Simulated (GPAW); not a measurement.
Write an ASE script for GPAW 26.7.0 that does the following.

* Task: relaxation of cell and atoms
* Functional: PBE
* Potentials or basis: GPAW PAW data sets (gpaw-data 1.2.1)
* Cutoff: 600 eV
* Basis: pw
* k mesh: 8 × 8 × 8
* Occupations: fermi-dirac, width 0.05 eV
* Spin: no spin polarisation
* Maxiter: 150
* Optimizer: BFGS
* Fmax: 0.02 eV/Å
* Max steps: 60
* Convergence: density=1e-05 forces=0.0001

The structure of Si lies in POSCAR:

```
Si
1.0
    0.0000000000      2.7218511865      2.7218511865
    2.7218511865      0.0000000000      2.7218511865
    2.7218511865      2.7218511865      0.0000000000
Si
2
Direct
    0.5000000000      0.5000000000      0.5000000000
    0.7500000000      0.7500000000      0.7500000000
```

One way to write it, as run:

run.py

```python
from ase.filters import FrechetCellFilter
from ase.io import read, write
from ase.optimize import BFGS
from gpaw import GPAW, PW

atoms = read('POSCAR')

calc = GPAW(mode=PW(600),
            xc='PBE',
            kpts={'size': (8, 8, 8), 'gamma': True},
            occupations={'name': 'fermi-dirac', 'width': 0.05},
            nbands=11,
            convergence={'density': 1e-05, 'forces': 0.0001},
            maxiter=150,
            txt='gpaw.txt')
atoms.calc = calc
opt = BFGS(FrechetCellFilter(atoms), trajectory='relax.traj', logfile='-')
done = opt.run(fmax=0.02, steps=60)
calc.write('gs.gpw')
write('result.traj', atoms)
print('Converged:', done)
print('Cell:', atoms.cell.cellpar().round(4))
print('Volume:', round(atoms.get_volume(), 4))
print(atoms.get_scaled_positions().round(5))
```

Potentials or basis: GPAW PAW data sets (gpaw-data 1.2.1), pw.

Run with:

```bash
$ OMP_NUM_THREADS=1 python run.py
```

It gave:

```
Relaxed volume                         : 20.51 Å³/atom
Relaxed cell                           : a = 3.871 Å, b = 3.871 Å, c = 3.871 Å, α = 60.00°, β = 60.00°, γ = 60.00°
Space group after relaxing (to 0.05 Å) : Fd-3m (No. 227)
Energy gained by relaxing              : 1.8 meV/atom
Ionic steps                            : 3
Pressure after relaxing                : 0.0 GPa
Band gap on the k mesh                 : 0.65 eV, indirect (least direct gap 2.55 eV)
```

Caveat: the real-space grid changes only in steps as the cell moves.

Run time: 25 s on 1 thread of Arm Neoverse V1, on a shared host, peak memory 0.16 GiB.
